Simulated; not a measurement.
## Debugging a calculation of Mo2N

Someone meant to compute Mo2N with r2SCAN, plane waves and PAW and wrote this input.

```yaml
crystal:
  lattice:
    - [1.4407811828, 0.8318354038, 5.0020960731]
    - [-1.4407811828, 0.8318354038, 5.0020960731]
    - [0.0, -1.6636708075, 5.0020960731]
  atoms:
    - { symbol: Mo, position: [0.24289148, 0.24289148, 0.24289148] }
    - { symbol: Mo, position: [0.75710852, 0.75710852, 0.75710852] }
    - { symbol: "N", position: [0.0, 0.0, 0.0] }
basis:
  ecutwfc: 500
kpoints:
  mp_grid: { grid: [18, 18, 18] }
hamiltonian:
  xc: r2scan
scf:
  occupations: { method: gaussian, width: 0.1 }
  max_iter: 1
output:
  forces: true
  stress: true
  eigenvalues: true
```

Command:

```bash
dft run input.yaml --threads 1 --pin off --max-ram 2560MiB --backend cpu --events-out ev --progress --plain --runs-dir out
```

The program printed (HF is the Harris–Foulkes energy, dr2 the density residual in eV):

```text
basis.fft_grid_basis auto: the FFT boxes are laid along the combinations [[1, 0, -1], [0, 1, -1], [0, 0, 1]] of the cell's own vectors, 2.882, 2.882 and 5.272 Å long. The dense box has 24×24×40 points. Along the cell's own vectors, as sized, it would have 40×40×40, 2.78 times as many. Of the 12 symmetry operations that the crystal satisfies within crystal.symmetry.tolerance (time reversal apart …
Pseudopotential: Mo, paw, valence charge 14, recommended cutoff 500 eV (meta_gga)
Pseudopotential: N, paw, valence charge 5, recommended cutoff 500 eV (meta_gga)
Crystal: 3 atoms, lattice volume = 35.970 Å³
Basis set: ecut = 500 eV, 895 PW (Γ), FFT grids on a1−a3, a2−a3, a3, exchange–correlation on 96×96×160 points (64 copies of the dense FFT grid, shifted against one another)
Bands: 21, of which v1, the nominal top of the filled ones, is band 17 counted from 1 (16 counted from 0)
Symmetry: 12 space group operations
Space group: R-3m (ITA 166), of the structure as read, at distance tolerance 3.3e-5 Å
k-points: 580 of 5832
PAW frozen core: Mo, regenerated for the run's functional (the file was generated under x = pbe(κ = 0.804, μ = 0.2195), c = pbe(β = 0.0667))
PAW frozen core: N, regenerated for the run's functional (the file was generated under x = pbe(κ = 0.804, μ = 0.2195), c = pbe(β = 0.0667))
Initial density: superposition of atomic densities, corrected by the library's trained network
SCF iter   1: HF=-10320.850511 eV  Δρ=1.39e-2  dr2=4.70e-2  dr2_τ=1.20e-1
Error: did not converge after 1 iterations: tau_residual = 1.20e-1 (threshold 1.00e-7), under the density mixer `msr1`, which `scf.mixing.algorithm: auto` chose by the deck's other keys (type `scf.mixing.algorithm: msr1` to keep it); raise `scf.max_iter`, which need not help a stalled SCF …
```

**Question.** What is the cause?
A. A smearing wider than the gap allows
B. Too few SCF iterations allowed
C. An atom listed twice
D. Lattice vectors in bohr read as angstrom
E. A functional's name that the program doesn't know

**Answer.** B. The limit came before the density residual met its threshold. The cure is a higher or no limit.

Fix:

```diff
 scf:
-  max_iter: 1
```

The mended run converges, with no gap, a pressure of -0.94 GPa.

The mended run took 47 s on 1 thread of Intel(R) Xeon(R) Platinum 8259CL CPU @ 2.50GHz (Skylake/Cascade Lake) (shared host), peak memory 0.82 GiB.